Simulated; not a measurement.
## Debugging a calculation of Ni₃Sn

The input below was meant for crystalline Ni₃Sn, with PBE, plane waves and PAW.

```yaml
crystal:
  lattice:
    - [0.0, 2.99, 2.99]
    - [2.99, 0.0, 2.99]
    - [2.99, 2.99, 0.0]
  atoms:
    - { symbol: Ni, position: [0.5, 0.5, 0.5] }
    - { symbol: Ni, position: [0.25, 0.25, 0.25] }
    - { symbol: Ni, position: [0.75, 0.75, 0.75] }
    - { symbol: Sn, position: [0.0, 0.0, 0.0] }
basis:
  ecutwfc: 420
kpoints:
  mp_grid: { grid: [1, 1, 1] }
hamiltonian:
  xc: pbe
scf:
  occupations: { method: gaussian, width: 0.1 }
output:
  forces: true
  stress: true
  eigenvalues: true
```

Command:

```bash
dft run input.yaml --threads 1 --pin off --max-ram 2560MiB --backend cpu --events-out ev --progress --plain --runs-dir out
```

From the log (HF is the Harris–Foulkes energy, dr2 the density residual in eV):

```text
Pseudopotential: Ni, paw, valence charge 18, recommended cutoff 420 eV (normal)
Pseudopotential: Sn, paw, valence charge 14, recommended cutoff 420 eV (normal)
Crystal: 4 atoms, lattice volume = 53.462 Å³
Basis set: ecut = 420 eV, 1037 PW (Γ), exchange–correlation on 60×60×60 points (8 copies of the dense FFT grid, shifted against one another)
Bands: 41, of which v1, the nominal top of the filled ones, is band 34 counted from 1 (33 counted from 0)
Symmetry: 48 space group operations
Space group: Fm-3m (ITA 225), of the structure as read, at distance tolerance 3.8e-5 Å
k-points: 1
Initial density: superposition of atomic densities, corrected by the library's trained network
SCF iter   1: HF=-23532.520979 eV  Δρ=6.30e-2  dr2=1.53e0
SCF iter   2: HF=-23532.256589 eV  Δρ=2.73e-2  dr2=2.13e-1
SCF iter   3: HF=-23532.252088 eV  Δρ=1.41e-2  dr2=5.90e-2
SCF iter   4: HF=-23532.241575 eV  Δρ=1.42e-3  dr2=5.71e-4
SCF iter   5: HF=-23532.241518 eV  Δρ=2.52e-4  dr2=2.99e-5
SCF iter   6: HF=-23532.241518 eV  Δρ=7.59e-5  dr2=2.13e-6
SCF iter   7: HF=-23532.241518 eV  Δρ=2.28e-5  dr2=1.76e-7
SCF iter   8: F=-23532.241518 eV  HF=-23532.241518 eV  Δρ=4.57e-6  dr2=4.86e-9
SCF 1 converged in 8 iterations: F = -23532.241518 eV  dr2 = 4.86e-9
SCF converged after 8 iterations
Free energy (F): -23532.241518 eV
E sigma→0 (E₀):  -23532.241518 eV
Entropy (-TS):   -0.000001 eV (-0.000 meV/atom)
Fermi energy:    20.666288 eV
--- Forces (eV/Å), atoms counted from 1 ---
  atom   1  Ni    -0.00000000    -0.00000000    -0.00000000
  atom   2  Ni     0.00000000    -0.00000000     0.00000000
  atom   3  Ni     0.00000000    -0.00000000    -0.00000000
  atom   4  Sn    -0.00000000    -0.00000000    -0.00000000
--- Stress (GPa, compression-positive) ---
       50.694296       0.000000       0.000000
        0.000000      50.694296       0.000000
       -0.000000      -0.000000      50.694296
  P = ⅓ Tr σ = 50.6943 GPa (506.943 kbar)
```

Problem. The run converged, but its numbers aren't those of the intended crystal and state. Why?

Solution. The fault is one k-point for a metal. One point can't sample a Fermi surface. The cure is a converged mesh.

The change to the input:

```diff
 kpoints:
-  mp_grid: { grid: [1, 1, 1] }
+  mp_grid: { grid: [12, 12, 12] }
```

Result of the mended run: no gap, a pressure of -3.26 GPa. The faulty run's energy lay 2.90 eV per atom higher.

The mended run took 11 s on 1 thread of Arm Neoverse V1, with other jobs on the host, peak memory 0.41 GiB.